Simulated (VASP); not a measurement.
Crystal: K.

```
K
1.0
     4.45977   -6.50323    0.00000
     4.45977    6.50323    0.00000
     0.00000    0.00000    8.65912
K
5
Direct
  0.00000 0.50000 0.25271
  0.50000 0.00000 0.25271
  0.50000 0.00000 0.74729
  0.00000 0.50000 0.74729
  0.00000 0.00000 0.00000
```

This isn't the form of K at room conditions, which is bcc.

* Program: VASP 6.6.1
* Task: single point
* Functional: PBE
* Potentials or basis: VASP PAW PBE potentials, release 64 (K_sv)
* Cutoff: 520 eV
* k mesh: 4 × 4 × 3
* Occupations: fermi-dirac, width 0.05 eV
* Spin: no spin polarisation

On this cell: pressure 0.0 GPa; largest force 0.034 eV/Å; band gap on the k mesh none (metal or under the smearing width).

The same run follows on a disturbed copy (atoms moved at random, drawn with an rms of 0.05 Å):

```
CELL_PARAMETERS angstrom
4.45977 -6.50323 0.00000
4.45977 6.50323 0.00000
0.00000 0.00000 8.65912
ATOMIC_POSITIONS crystal
K 0.00358 0.49387 0.24891
K 0.50019 0.99985 0.25581
K 0.50857 0.99984 0.74216
K 0.00323 0.50506 0.74394
K 0.99684 0.99657 0.99429
```

Task: What changes?

Result: The energy (extrapolated to zero smearing) moves by -0.0 meV/atom; pressure 0.0 GPa; largest force 0.040 eV/Å; band gap on the k mesh none (metal or under the smearing width).

Forces on the atoms (eV/Å):
```
K    0.008  0.003  0.035
K   -0.008  0.008 -0.002
K   -0.009  0.014 -0.001
K   -0.004 -0.006 -0.040
K    0.013 -0.018  0.008
```

Stress tensor (GPa, compression positive):
```
-0.05  0.01  0.02
 0.01 -0.13  0.00
 0.02  0.00  0.12
```

Of two timed runs behind this (PBE single point; inputs of 5 atoms), the shorter took 2.1 min of wall time and the longer 3.4 min, on one MPI rank of Intel Xeon 6975P-C (Granite Rapids). Launch command: `mpirun -np 1 vasp_std > vasp.out`. The hosts were shared, so the times are rough.
